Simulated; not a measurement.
SrAs2Ru2:

```xyz
5
Lattice="-2.0874 2.0874 5.7005 2.0874 -2.0874 5.7005 2.0874 2.0874 -5.7005" Properties=species:S:1:pos:R:3 pbc="T T T"
Ru    0.0000    2.0874    2.8502
Ru    2.0874    0.0000    2.8502
Sr    0.0000    0.0000    0.0000
As    0.0000    0.0000    4.0676
As    0.0000    0.0000    7.3334
```

The cell is a database's computed one.

* Program: an electronic-structure code
* Task: relaxation of cell and atoms
* Functional: PBE
* Potentials or basis: built-in PAW
* Cutoff: 420 eV (not typed: the program's choice for these potentials)
* k mesh: 9 × 9 × 9
* Occupations: fermi-dirac, width 0.05 eV
* Spin: no spin polarisation

At the start: volume 19.87 Å³/atom.

Q: How do energy, volume and symmetry change on relaxing?

A: It ends after 5 steps and the volume is 20.08 Å³/atom (+1.1 %); space group I4/mmm (No. 139, to 0.05 Å).

The path:
```tsv
step	energy change (eV)	largest force (eV/Å)	volume (Å³)
1	0.0000	0.3663	99.35
2	-0.0146	0.0304	100.80
3	-0.0151	0.0168	100.37
4	-0.0151	0.0003	100.41
5	-0.0153	0.0004	100.41
```

Final structure:
```
Ru Sr As
1.0
    -2.10174    2.10174    5.68253
     2.10174   -2.10174    5.68253
     2.10174    2.10174   -5.68253
Ru Sr As
2 1 2
Direct
  0.75000 0.25000 0.50000
  0.25000 0.75000 0.50000
  0.00000 0.00000 0.00000
  0.35819 0.35819 0.00000
  0.64181 0.64181 0.00000
```

Caveat: the plane-wave basis is chosen anew once the cell has moved, so the energies of steps on either side of that aren't comparable.

The PBE cell relaxation behind this (5 atoms in its input) took 13 s of wall time on 2 threads of AMD EPYC 9R45 (Zen 5), with a peak memory of 0.63 GiB. Launch command: `dft run input.yaml --threads 2 --pin off --max-ram 5632MiB --backend cpu --events-out ev --progress --plain --runs-dir out`. The host was shared, so the time is rough. The program was a development build.
